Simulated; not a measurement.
Input, command and steps of a relaxation.

```yaml
crystal:
  lattice:
    - [2.4852406041, 0.0, 0.0]
    - [-1.242620302, 2.1522814977, 0.0]
    - [0.0, 0.0, 6.0057985292]
  atoms:
    - { symbol: Zn, position: [0.0, 0.0, 0.0] }
    - { symbol: Cu, position: [0.3333333333, 0.6666666667, 0.6632425722] }
    - { symbol: Cu, position: [0.6666666667, 0.3333333333, 0.3367574278] }
basis:
  ecutwfc: 420
kpoints:
  mp_grid: { grid: [21, 21, 8] }
hamiltonian:
  xc: pbe
scf:
  occupations: { method: gaussian, width: 0.1 }
output:
  forces: true
  stress: true
  eigenvalues: true
relax:
  adjacent_minimum: "off"
  f_tol: 0.008
  max_steps: 50
  cell: { stress_tol: 0.08, p_target: 30.0 }
```

```bash
dft run input.yaml --threads 1 --pin off --max-ram 1331MiB --backend cpu --events-out ev --progress --plain --runs-dir out
```

Level of theory: DFT PBE, scalar-relativistic, plane waves, PAW.

Of 4 frames 3 are shown, positions in Å and forces in eV/Å; the SCF threshold varies from step to step. Steps run on the plane waves of an earlier cell, with a Pulay correction in the pressure. The basis is chosen afresh for the last frame, the zero of the energies, and at times for earlier ones too; energy and pressure step there, also at an unchanged geometry. The relaxation lowers the enthalpy F + PV at the target pressure, so the free energy itself can rise.

```xyz
3
Lattice="2.4852 0.0000 0.0000 -1.2426 2.1523 0.0000 0.0000 0.0000 6.0058" Properties=species:S:1:pos:R:3:forces:R:3 pbc="T T T" step=1 free_energy_over_end_meV_per_atom=12.76 pressure_GPa=31.61
Zn    0.0000    0.0000    0.0000    0.0000    0.0000    0.0000
Cu    0.0000    1.4349    3.9833    0.0000    0.0000    0.0667
Cu    1.2426    0.7174    2.0225    0.0000    0.0000   -0.0667
3
Lattice="2.4881 0.0000 0.0000 -1.2440 2.1547 0.0000 0.0000 0.0000 6.0144" Properties=species:S:1:pos:R:3:forces:R:3 pbc="T T T" step=2 free_energy_over_end_meV_per_atom=5.00 pressure_GPa=30.63
Zn    0.0000    0.0000    0.0000    0.0000    0.0000    0.0000
Cu    0.0000    1.4365    3.9902    0.0000    0.0000    0.0394
Cu    1.2440    0.7182    2.0242    0.0000    0.0000   -0.0394
3
Lattice="2.4897 0.0000 0.0000 -1.2448 2.1561 0.0000 0.0000 0.0000 6.0212" Properties=species:S:1:pos:R:3:forces:R:3 pbc="T T T" step=4 free_energy_over_end_meV_per_atom=0.00 pressure_GPa=29.98
Zn    0.0000    0.0000    0.0000    0.0000    0.0000    0.0000
Cu    0.0000    1.4374    3.9963    0.0000    0.0000    0.0060
Cu    1.2448    0.7187    2.0249    0.0000    0.0000   -0.0060
```

Run time: the run behind this (3 atoms in its input) needed 92 s (wall time) on one thread (processor not recorded). The program was a development build.
